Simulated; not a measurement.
The system is NbRh.

```
Rh Nb
1.0
     2.84200    0.00000    0.00000
     0.00000    2.84200    0.00000
     0.00000    0.00000    3.80900
Rh Nb
1 1
Direct
  0.50000 0.50000 0.50000
  0.00000 0.00000 0.00000
```

Base run:

| Property | Result |
| --- | --- |
| Program | unnamed code |
| Functional | PBEsol |
| Potentials or basis | all-electron LAPW, non-relativistic |
| Cutoff | 248 eV |
| Density cutoff | 991 eV |
| Basis error allowed | 0.001 eV/atom |
| k mesh | 9 × 9 × 7 |
| Occupations | fermi-dirac, width 0.05 eV |
| Spin | no spin polarisation |

Its results: pressure 3.8 GPa.

Q: The run is repeated on the same cell with these changes: potentials or basis from all-electron LAPW, non-relativistic to all-electron LAPW, inner shells corrected to Dirac's equation. What comes out?

A: Pressure -1.0 GPa.

Caveats: relativity is left out, which matters for the heavier elements (some runs).

Not every run made on this cell is shown here.

Cost: of two timed runs behind this (PBEsol band structure; inputs of 2 atoms), the shorter took 23 s of wall time and the longer 24 s, on one thread of Arm Neoverse V2. The hosts were shared, so the times are rough. The program was a development build.
